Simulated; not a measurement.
ThSi2Pt2: single run

The command:

```bash
dft run input.yaml --threads 1 --pin off --max-ram 2560MiB --backend cpu --events-out ev --progress --plain --runs-dir out
```

Input:

```yaml
crystal:
  lattice:
    - [0.0, 4.220752, 0.0]
    - [4.220752, 0.0, 0.0]
    - [2.110376, 2.110376, -4.852709]
  atoms:
    - { symbol: Si, position: [0.375, 0.375, 0.25] }
    - { symbol: Si, position: [0.625, 0.625, 0.75] }
    - { symbol: Pt, position: [0.75, 0.25, 0.5] }
    - { symbol: Pt, position: [0.25, 0.75, 0.5] }
    - { symbol: Th, position: [0.0, 0.0, 0.0] }
  symmetry: { tolerance: 0.0003 }
kpoints:
  mp_grid: { grid: [5, 5, 5], shift: [0, 0, 0] }
magnetization:
  spin_polarized: false
scf:
  occupations: { method: cold, width: 0.001 }
  mixing: { preconditioner: local_kerker }
hamiltonian:
  pseudopotentials: { kind: paw }
  xc: pbe
basis:
  ecutwfc: 420
output:
  forces: true
  stress: true
  eigenvalues: true
  write_density: true
  write_potential: true
  elf: true
  volumetric_format: npy
```

Origin of the cell: a database entry, scaled a little.

Output (shortened):

```
SCF iter   1: F=—  HF=-39556.205282 eV  Δρ=4.93e-3  dr2=3.27e-2
SCF iter   2: F=—  HF=-39556.202340 eV  S|Δr|=    0.00e0  Δρ=2.10e-3  dr2=1.77e-3  defer=33
SCF iter   3: F=—  HF=-39556.202467 eV  S|Δr|=    0.00e0  Δρ=1.03e-3  dr2=3.80e-4  defer=33
SCF iter   4: F=—  HF=-39556.202542 eV  S|Δr|=    0.00e0  Δρ=1.11e-4  dr2=5.13e-6  defer=33
SCF iter   5: F=—  HF=-39556.202534 eV  S|Δr|=    0.00e0  Δρ=1.17e-5  dr2=1.00e-7  defer=33
SCF iter   6: F=-39556.202534 eV  HF=-39556.202534 eV  S|Δr|=    0.00e0  Δρ=1.57e-6  dr2=1.66e-9
SCF 1 converged in 6 iterations: F = -39556.202534 eV  dr2 = 1.66e-9
SCF converged after 6 iterations
Stability not checked: this state was not tested for a lower state beside it, because cold or Methfessel-Paxton smearing, or corrected tetrahedra, fill the levels in a way that the test cannot read (fill_not_monotonic; […]
Free energy (F): -39556.202534 eV
Harris-Foulkes:  -39556.202534 eV  (|F-HF|=2.98e-10)
Internal energy: -39556.202491 eV  (E = F + TS)
E sigma→0 (E₀):  -39556.202520 eV
Entropy (-TS):   -0.000044 eV (-0.009 meV/atom)
Fermi energy:    17.979637 eV
--- Per-component energies (eV) ---
  E_band       = -365.312001
  E_kinetic    = 1597.079157
  E_local      = -5024.452360  (includes V_loc(G=0)·N_el)
  E_nonlocal   = 605.278550
  E_hartree    = 1986.924916
  E_xc         = -1030.835681
  E_vxc        = -887.528473  (∫ρ·V_xc dr)
  E_paw        = -31982.340572  (= ΣΔE_a)
  E_vpaw       = -629.539768  (= ΣTr[D̂ρ^β])
  E_aug_tail   = 0.000411  (compensation charges beyond the density's cutoff)
  E_ewald      = -5707.856910
  E_smearing   = -0.000044  (= −TS)
  Σ components = -39556.202534   (vs F -39556.202534, Δ=0.00e0)
--- Forces (eV/Å), atoms counted from 1 ---
  atom   1  Si     0.000000     0.000000     1.087796
  atom   2  Si     0.000000     0.000000    -1.087796
  atom   3  Pt     0.000000     0.000000     0.000000
  atom   4  Pt     0.000000     0.000000     0.000000
  atom   5  Th    -0.000000     0.000000     0.000000
  max |Σ_I F_I| component: 0.0 eV/Å
--- Stress (GPa, compression-positive) ---
       11.534724       0.000000       0.000000
        0.000000      11.534724       0.000000
        0.000000       0.000000       9.804975
  P = ⅓ Tr σ = 10.9581 GPa (109.581 kbar)
```

Caveats: no moments, though an odd count or open d shells may carry them; no spin-orbit coupling, though heavy elements are present; the k mesh is coarse if the cell is a metal.

The run took 5.7 s of wall time on 1 CPU thread(s) of a shared host, from the program's own first density.
